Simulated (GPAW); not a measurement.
Runs of GPAW 26.7.0 on BaO. Symmetry: Fm-3m, No. 225, cubic system. Conventional cell: a = 5.536 Å, b = 5.536 Å, c = 5.536 Å, α = 90.00°, β = 90.00°, γ = 90.00°. Around Ba (site symmetry m-3m) lie 6 O at 2.77 Å. Around O (site symmetry m-3m) lie 6 Ba at 2.77 Å. 

| task | level | potentials or basis | cell | k mesh | cutoff (eV) | smearing | response ecut | frequency | extrapolate | qp bands | maxiter | mesh quality | gap on the mesh (eV) |
| --- | --- | --- | --- | --- | --- | --- | --- | --- | --- | --- | --- | --- | --- |
| dielectric tensor | PBE | GPAW PAW data sets (gpaw-data 1.2.1), pw | Fm-3m, 21.21 Å³/atom | 7 × 7 × 7 | 600 | fermi-dirac 0.001 eV | 80 eV | - | - | - | 150 | not flagged | 2.13 |
| single point | PBE | GPAW PAW data sets (gpaw-data 1.2.1), pw | Fm-3m, 20.8 Å³/atom | 7 × 7 × 7 | 600 | fermi-dirac 0.05 eV | - | - | - | - | 120 | not flagged | 2.06 |
| dielectric tensor | PBE | GPAW PAW data sets (gpaw-data 1.2.1), pw | Fm-3m, 20.38 Å³/atom | 7 × 7 × 7 | 600 | fermi-dirac 0.001 eV | 80 eV | - | - | - | 150 | not flagged | 1.99 |
| dielectric tensor | PBE | GPAW PAW data sets (gpaw-data 1.2.1), pw | Fm-3m, 20.8 Å³/atom | 7 × 7 × 7 | 600 | fermi-dirac 0.001 eV | 80 eV | - | - | - | 150 | not flagged | 2.06 |
| dielectric tensor | PBE | GPAW PAW data sets (gpaw-data 1.2.1), pw | Fm-3m, 19.97 Å³/atom | 7 × 7 × 7 | 600 | fermi-dirac 0.001 eV | 80 eV | - | - | - | 150 | not flagged | (a) |
| dielectric tensor | PBE | GPAW PAW data sets (gpaw-data 1.2.1), pw | Fm-3m, 22.04 Å³/atom | 7 × 7 × 7 | 600 | fermi-dirac 0.001 eV | 80 eV | - | - | - | 150 | not flagged | 2.24 |
| dielectric tensor | PBE | GPAW PAW data sets (gpaw-data 1.2.1), pw | Fm-3m, 19.55 Å³/atom | 7 × 7 × 7 | 600 | fermi-dirac 0.001 eV | 80 eV | - | - | - | 150 | not flagged | (b) |
| dielectric tensor | PBE | GPAW PAW data sets (gpaw-data 1.2.1), pw | Fm-3m, 21.63 Å³/atom | 7 × 7 × 7 | 600 | fermi-dirac 0.001 eV | 80 eV | - | - | - | 150 | not flagged | 2.19 |

Alike in all rows: no spin polarisation.

**Question.** Fill in the values left out.

**Answer.** (a) 1.91; (b) 1.83.

Caveats: spin-orbit coupling is left out, which moves the levels of the heavy elements; an odd mesh through Γ misses points on the zone boundary, where band edges often lie; the long-wavelength limit can be off by a per cent or two (some runs); the cutoff is short for stress and forces, so pressures can be off by a GPa or more (some runs).

A k mesh can miss the band edges, and the runs leave out spin-orbit coupling on Ba.

Time and hardware: 8 timed runs behind this (inputs of 2 atoms) took 12 s to 5.5 min of wall time each (median 5.4 min), on one thread of Arm Neoverse V1. Of these: PBE single point, 12 s. The hosts were shared with other jobs, which can slow a run.
